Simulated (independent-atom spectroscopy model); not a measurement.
Simulated ion backscattering from a thin film (Rutherford cross sections with L'Ecuyer screening, mean atomic weights, no energy loss or resonances); ideal resolution, and atoms about as light as the ion give no peak. Conditions: 2 MeV ⁴He ions, scattering angle 165°.

Task: Which composition gives this spectrum?

```
energy (keV)  relative intensity
         150               0.066
         732                 5.5
        1783               100.0
        1841                91.7
```

In this model the signal per atom, relative to the largest, is 0.000722 for the peak at 150, 0.00994 for the peak at 732, 0.545 for the peak at 1783, 1.00 for the peak at 1841.

A. Ba₂Li₂OsO₁₂
B. Ba₂LiOs₂O₇
C. Ba₂LiOsO₆
D. Ba₃LiOs₂O₉

Result: C. Assignments: 150 Li, 732 O, 1783 Ba, 1841 Os. Intensity over signal per atom gives Li 0.066/0.000722 ≈ 92, O 5.5/0.00994 ≈ 550, Ba 100.0/0.545 ≈ 180, Os 91.7/1.00 ≈ 92, in the ratio 1 : 6 : 2 : 1.
